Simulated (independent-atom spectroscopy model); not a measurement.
## Simulated characterisation of K₂HgO₂

Density 4.82 g/cm³ (from a cell in the Crystallography Open Database); formula mass 311 g/mol; mass fractions K 25.2 %, Hg 64.5 %, O 10.3 %.

**Neutron scattering length density.** Calculated from tabulated bound coherent scattering lengths (real part) and cross sections, with absorption scaled as 1/v; nuclear scattering only.

Wavelength 0.5 Å.

| Item | Value |
| --- | --- |
| Scattering length density | 2.95 × 10⁻⁶ Å⁻² |
| Critical q | 0.0122 Å⁻¹ |
| Absorption coefficient | 0.978 cm⁻¹ |
| Incoherent coefficient | 0.0667 cm⁻¹ |
| N × coherent cross section (no crystal structure) | 0.300 cm⁻¹ |
| 1/e length, absorption and incoherent | 9.57 mm |
| X-ray scattering length density at Cu Kα (rₑNΣf₁, Henke) | 34.5 × 10⁻⁶ Å⁻² |

**Ion backscattering.** Calculated for a thin film: kinematic factor at the mean atomic weight, Rutherford cross section in the laboratory frame with L'Ecuyer screening, area = atoms × cross section. Energy loss, isotope splitting and nuclear resonances are left out, resolution is ideal, and atoms about as light as the ion give no peak.

Conditions: 3 MeV ⁷Li ions, scattering angle 160°.

```
energy (keV)  assignment  relative intensity  kinematic factor  cross section (b/sr)
         482           O                 1.4            0.1607                0.0588
        1484           K                10.8            0.4946                 0.466
        2619          Hg               100.0            0.8731                  8.64
```
